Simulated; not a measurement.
CH3COOH on the (001) surface of ZrS2, space group P-3m1 (No. 164) (top face towards +c; held atoms: 1, 2, 3, 4), one molecule per 45.8 Å². Starting structure (upright, lowest atom H over a bridge S-S site; the molecule's atoms stand last):

```xyz
20
Lattice="7.2700 0.0000 0.0000 -3.6350 6.2960 0.0000 0.0000 0.0000 24.9467" Properties=species:S:1:pos:R:3 pbc="T T T"
S     1.8175    1.0493    8.0000
S     0.0000    4.1974    8.0000
S     5.4525    1.0493    8.0000
S     3.6350    4.1974    8.0000
Zr    0.0000    0.0000    9.4640
Zr   -1.8175    3.1480    9.4640
Zr    3.6350    0.0000    9.4640
Zr    1.8175    3.1480    9.4640
S     0.0000    2.0987   10.9280
S    -1.8175    5.2467   10.9280
S     3.6350    2.0987   10.9280
S     1.8175    5.2467   10.9280
C     3.3879    5.3101   15.6719
C     2.9709    5.4026   14.2433
O     3.8992    5.1717   13.2331
O     1.7901    5.7310   13.9521
H     2.5625    4.8881   16.2833
H     4.2765    4.6514   15.7659
H     3.6431    6.3222   16.0490
H     3.6350    5.2467   12.2580
```

Level of theory: DFT PBE+D3(BJ), scalar-relativistic, plane waves, PAW. Plane waves to 420 eV, a k mesh through Γ of 3×3×1 on the computed 20-atom cell and Gaussian smearing (0.05 eV); no spin polarisation. A dipole correction removes the field between periodic images along c.

E_ads is per molecule, from the clean relaxed slab and the free relaxed molecule; negative means bound; no zero-point or thermal terms, forces under 0.04 eV/Å, and the free molecule is spin-polarised where open-shell. Heights count from the highest slab atom.

Q: What does it relax to?

A: E_ads = -0.32 eV; the molecule stays whole. Final structure after 59 steps:

```
CELL_PARAMETERS angstrom
7.27004 0.00000 0.00000
-3.63502 6.29604 0.00000
0.00000 0.00000 24.94671
ATOMIC_POSITIONS crystal
S 0.33333 0.16667 0.32068
S 0.33333 0.66667 0.32068
S 0.83333 0.16667 0.32068
S 0.83333 0.66667 0.32068
Zr 0.00053 0.00063 0.37939
Zr 0.99992 0.49964 0.37964
Zr 0.50009 0.00043 0.37904
Zr 0.49963 0.49937 0.37938
S 0.16681 0.33328 0.43792
S 0.16730 0.83369 0.43767
S 0.66636 0.33318 0.43806
S 0.66609 0.83365 0.43831
C 0.18865 0.83317 0.58758
C 0.02642 0.87879 0.56329
O 0.84149 0.69647 0.55247
O 0.05226 0.05371 0.55314
H 0.32150 0.97985 0.60338
H 0.11733 0.71163 0.61892
H 0.24721 0.76916 0.55616
H 0.75034 0.73967 0.53381
```

Each end is the local minimum that its start leads to.

Wall times, where recorded: PBE+D3(BJ) single point (3 runs, 8 to 20 atoms), 7.9 to 26 s each on 2 threads; PBE+D3(BJ) cell relaxation (3 atoms), 31 s on one thread; PBE+D3(BJ) relaxation (3 runs, 12 to 20 atoms), 21 s to 26 min each on 2 threads. They ran on various Intel Xeon processors. Launch command of the longest: `dft run input.yaml --threads 2 --pin off --max-ram 6144MiB --backend cpu --events-out ev --progress --plain --runs-dir out`. The times give a sense of scale, and aren't a controlled comparison. The hosts were shared, and the program was a development build.
